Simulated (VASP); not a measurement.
The system is SrCu2As2.

```
CELL_PARAMETERS angstrom
-2.09277 2.09277 5.41093
2.09277 -2.09277 5.41093
2.09277 2.09277 -5.41093
ATOMIC_POSITIONS crystal
Sr 0.00000 0.00000 0.00000
As 0.37027 0.37027 0.00000
As 0.62973 0.62973 0.00000
Cu 0.75000 0.25000 0.50000
Cu 0.25000 0.75000 0.50000
```

The cell is a database's computed one.

```yaml
Program: VASP 6.6.1
Task: relaxation of cell and atoms
Functional: PBEsol
Potentials_or_basis: VASP PAW PBE potentials, release 64 (Sr_sv, As, Cu)
Cutoff: 600 eV
k_mesh: 7 × 7 × 7
Occupations: fermi-dirac, width 0.05 eV
Spin: no spin polarisation
Hubbard_terms: Cu d U = 2 eV
```

At the start: pressure -1.9 GPa; volume 18.96 Å³/atom.

**Question.** Where does the relaxation end?

**Answer.** Over 6 steps the energy falls by 3.1 meV/atom and the volume is 18.45 Å³/atom (-2.7 %); space group I4/mmm (No. 139, to 0.05 Å).

The path:
```tsv
step	energy change (eV)	largest force (eV/Å)	pressure (GPa)	volume (Å³)
1	0.0000	0.0417	-1.86	94.79
2	-0.0126	0.1454	0.64	91.81
3	-0.0138	0.1217	0.01	92.49
4	-0.0138	0.1223	0.02	92.44
5	-0.0150	0.0756	0.01	92.38
6	-0.0157	0.0011	-0.04	92.27
```

Final structure:
```yaml
crystal:
  lattice:
    - [-2.07063, 2.07063, 5.37994]
    - [2.07063, -2.07063, 5.37994]
    - [2.07063, 2.07063, -5.37994]
  atoms:
    - { symbol: Sr, position: [0.00000, 0.00000, 0.00000] }
    - { symbol: As, position: [0.37182, 0.37182, 0.00000] }
    - { symbol: As, position: [0.62818, 0.62818, 0.00000] }
    - { symbol: Cu, position: [0.75000, 0.25000, 0.50000] }
    - { symbol: Cu, position: [0.25000, 0.75000, 0.50000] }
```

Caveat: the PAW data sets were made with another functional, which shifts forces and pressure a little; U without spin polarisation on a metal has little footing; the U is typed as a test and isn't derived for this compound.

The PBEsol+U cell relaxation behind this (5 atoms in its input) took 14 min of wall time on one MPI rank of Intel Xeon Platinum 8375C (Ice Lake). Command: `mpirun -np 1 vasp_std > vasp.out`. The host was shared with other jobs.
